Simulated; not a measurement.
CrWN2:

```
W Cr N
1.0
     1.42846    0.82472    5.32955
    -1.42846    0.82472    5.32955
     0.00000   -1.64944    5.32955
W Cr N
1 1 2
Direct
  0.00161 0.00161 0.00161
  0.16791 0.16791 0.16791
  0.75263 0.75263 0.75263
  0.58305 0.58305 0.58305
```

The cell comes from a database or a generator and needn't be the stable form of this composition.

Base run:

* Program: an electronic-structure code
* Functional: PBE
* Potentials or basis: built-in PAW
* Cutoff: 420 eV (not typed: the program's choice for these potentials)
* k mesh: 11 × 11 × 11
* Occupations: fermi-dirac, width 0.05 eV
* Spin: no spin polarisation

Its results: band gap on the k mesh none (metal or under the smearing width); pressure -2.7 GPa; largest force 0.130 eV/Å.

**Question.** The run is repeated on the same cell with these changes: spin from no spin polarisation to collinear spin, ferromagnetic start. What comes out?

**Answer.** Band gap on the k mesh none (metal or under the smearing width); pressure 3.1 GPa; net moment 1.81 μB per cell; site moments W +0.03; Cr +1.53; N -0.00, +0.01 μB; largest force 0.290 eV/Å.

Caveats: a cell with one magnetic atom can't hold antiferromagnetic order, which such compounds often take (some runs).

Timing: of two timed runs behind this (PBE single point; inputs of 4 atoms), the shorter took 8 s of wall time and the longer 37 s, on 2 threads of Arm Neoverse V1. Launch command: `dft run input.yaml --threads 2 --pin off --max-ram 5632MiB --backend cpu --events-out ev --progress --plain --runs-dir out`. The hosts were shared, so the times are rough. The program was a development build.
